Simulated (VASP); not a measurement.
TiNCl:

```xyz
6
Lattice="3.2580 0.0000 0.0000 0.0000 3.9370 0.0000 0.0000 0.0000 7.8030" Properties=species:S:1:pos:R:3 pbc="T T T"
Ti    1.6290    0.0000    7.0227
Ti    0.0000    1.9685    0.7803
Cl    0.0000    0.0000    5.2280
Cl    1.6290    1.9685    2.5750
N     0.0000    0.0000    0.3901
N     1.6290    1.9685    7.4128
```

Base run:

```yaml
Program: VASP 6.6.1
Functional: TPSS
Potentials_or_basis: VASP PAW PBE potentials, release 64 (Ti_sv, Cl, N)
Cutoff: 520 eV
k_mesh: 8 × 7 × 4
Occupations: fermi-dirac, width 0.05 eV
Spin: no spin polarisation
```

Its results: band gap on the k mesh 0.68 eV, direct; pressure 2.7 GPa; largest force 0.362 eV/Å.

Task: The run is repeated on the same cell with these changes: functional from TPSS to rSCAN; further incar settings from ALGO = Normal; EDIFF = 1e-06; NBANDS = 33 to ALGO = Normal; EDIFF = 1e-07. What comes out?

Result: Band gap on the k mesh 0.90 eV, direct; pressure 0.6 GPa; largest force 0.452 eV/Å.

Caveats: the PAW data sets were made with another functional, which shifts forces and pressure a little.

Wall time of the runs with 6 atoms in the input: TPSS band structure, 9.7 min; rSCAN band structure, 13 min. They ran on one MPI rank of Intel Xeon 6975P-C (Granite Rapids). Launch command: `mpirun -np 1 vasp_std > vasp.out`. Each time covers all that its run computed. The hosts were shared with other jobs, which can slow a run.
